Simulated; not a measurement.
# Calculated gradients around a point defect for K2Te with Na replacing K

Defect: Na replacing K, neutral cell, 24 atoms; a supercell of K2Te (antifluorite type, Fm-3m) built from a Materials Project structure (computed, not necessarily an observed phase), with the ions relaxed around the defect (PBE).

Space group F-43m (No. 216); a = 16.3648 Å.

| site | Wyckoff | site symmetry | x | y | z |
| --- | --- | --- | --- | --- | --- |
| Na | 4d | -43m | 0.7500 | 0.7500 | 0.7500 |
| K2 | 24f | 2.mm | 0.0000 | 0.7506 | 0.0000 |
| K8 | 4c | -43m | 0.2500 | 0.2500 | 0.2500 |
| K9 | 4a | -43m | 0.5000 | 0.0000 | 0.5000 |
| K10 | 24g | 2.mm | 0.7500 | 0.9988 | 0.7500 |
| K16 | 4b | -43m | 0.0000 | 0.5000 | 0.0000 |
| Te17 | 16e | .3m | 0.3749 | 0.1251 | 0.3749 |
| Te20 | 16e | .3m | 0.8718 | 0.8718 | 0.6282 |

One atom of each set is listed; the run and its k-mesh use a cell of 24 atoms with edges of 11.57, 11.57, 11.57 Å.

Method: Kohn–Sham DFT, PBE, plane waves and PAW, scalar-relativistic, 420 eV cutoff, Γ-centred 2×2×2 k-points, Fermi–Dirac smearing 0.01 eV.

Conventions: |V_zz| ≥ |V_yy| ≥ |V_xx|, η = (V_xx − V_yy)/V_zz, C_Q = eQV_zz/h.

Moments used: Q(23Na) = 104.0 mb; Q(39K) = 60.30 mb. A dash for C_Q marks nuclei without such a moment.

Problem. What gradients do the nuclei at and around the defect feel?

Solution. The run is not spin-polarised.

| site | atoms alike | distance (Å) | to the next image (Å) | V_zz (10²¹ V/m²) | η | C_Q (MHz) |
| --- | --- | --- | --- | --- | --- | --- |
| Na | 1 | 0.00 | 11.57 | 0.00 | – | 0 |
| Te20 | 4 | 3.45 | 8.98 | 6.65 | 0.00 | – |
| K10 | 6 | 4.07 | 9.16 | -0.22 | 0.47 | -0.321 |
| K2 | 6 | 5.79 | 5.79 | 0.16 | 0.65 | 0.230 |
| Te17 | 4 | 6.78 | 6.78 | -0.15 | 0.00 | – |
| K16 | 1 | 7.09 | 7.09 | 0.00 | – | 0 |
| K9 | 1 | 7.09 | 7.09 | 0.00 | – | 0 |
| K8 | 1 | 8.18 | 8.18 | 0.00 | – | 0 |

In the pure host every site is cubic and has no gradient, so all of these come from the defect and its images.

The impurity has 4 Te at 3.45 Å, 6 K at 4.07 Å.

The defect repeats with the cell of 24 atoms, so it feels its images. K2, Te17, K16, K9 and K8 lie about as near to a second image as to the first, so V_zz and η there (zeros too) aren't those beside a lone defect. The relaxation keeps the site symmetry -43m of the start, so the impurity can't leave its site; a start off the site could end lower. Without spin–orbit coupling the gradients at and beside Te can be off by some per cent, at some sites by more.

Cost: the run behind this (24 atoms in its input) needed 96 s of wall time on one thread of Arm Neoverse V2. The command was `dft run input.yaml --threads 1 --pin off --max-ram 3072MiB --backend cpu --events-out ev --progress --plain --runs-dir out`. The machine was shared, and the program was a development build.
